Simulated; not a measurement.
# TaRu (Pm-3m), work and stress of cleavage

Theory: DFT PBEsol, scalar-relativistic, plane waves, PAW. The runs took a 420 eV cutoff, a Γ-centred 19×19×7 mesh and Gaussian smearing (0.15 eV). Spin–orbit coupling is left out, which can shift energies with elements as heavy as these. No spin polarisation. Energies are free energies at this smearing, counted from the undisturbed cell; pressure is positive in compression.

Zero of the scan (relaxed at this level; with this scan's settings it stands at 0.1 GPa; it needn't be the usual structure):

```
CELL_PARAMETERS angstrom
0.00000 -3.13981 0.00000
0.00000 0.00000 -3.13981
9.41942 0.00000 0.00000
ATOMIC_POSITIONS crystal
Ta 0.50000 0.50000 0.08332
Ta 0.50000 0.50000 0.41665
Ta 0.50000 0.50000 0.74998
Ru 0.00000 0.00000 0.24998
Ru 0.00000 0.00000 0.58332
Ru 0.00000 0.00000 0.91665
```

The cut lies on the cell's a–b face, a (1 0 0) plane (indices in the standard cell, whose axes needn't be the Cartesian ones shown) of area 9.86 Å², between layers 1.57 Å apart. Vector c is lengthened by d along the normal with the atoms' Cartesian places fixed: one unrelaxed cut a cell. The traction is positive where the two halves pull on each other.

| d (Å) | energy (J/m²) | traction (GPa) |
| --- | --- | --- |
| -0.30 | 0.58 | -47.9 |
| 0.00 | 0.00 | -0.1 |
| 0.25 | 0.19 | 15.1 |
| 0.50 | 0.72 | 26.3 |
| 1.00 | 2.29 | 33.7 |
| 1.50 | 3.86 | 27.6 |
| 2.00 | 5.00 | 18.3 |
| 3.00 | 6.18 | 6.8 |
| 4.50 | 6.66 | 0.9 |
| 6.00 | 6.70 | 0.1 |

What are the work of separation and the cleavage stress, and do they fit the universal binding curve?

The energy levels off near W ≈ 6.70 J/m² (the traction is down to 0.1 GPa), the energy of the two unrelaxed faces, 3.35 J/m² each on average. The largest sampled traction is 33.7 GPa at d = 1.00 Å, and a parabola through it and its two neighbours peaks at σ_max ≈ 33.7 GPa, d ≈ 1.02 Å. The curve E = W[1 − (1 + d/ℓ)exp(−d/ℓ)] peaks in traction at d = ℓ with σ_max = W/(eℓ); with 1 J/m² per Å = 10 GPa this W and σ_max give ℓ = 0.73 Å. A parabola through that curve at the same three d peaks at 0.77 Å, against 1.02 Å here, so the traction peaks further out than on that curve. Real crystals break at far lower stress, because cracks concentrate it, and on the plane of lowest W, which needn't be this one.

The cut is rigid; relaxing the faces lowers these energies and usually the stresses.

In a metal these slopes depend on the k mesh and the smearing.

Cost: 10 runs of about 11 core-minutes in all, on Intel Xeon 6975P-C (Granite Rapids) (shared hosts).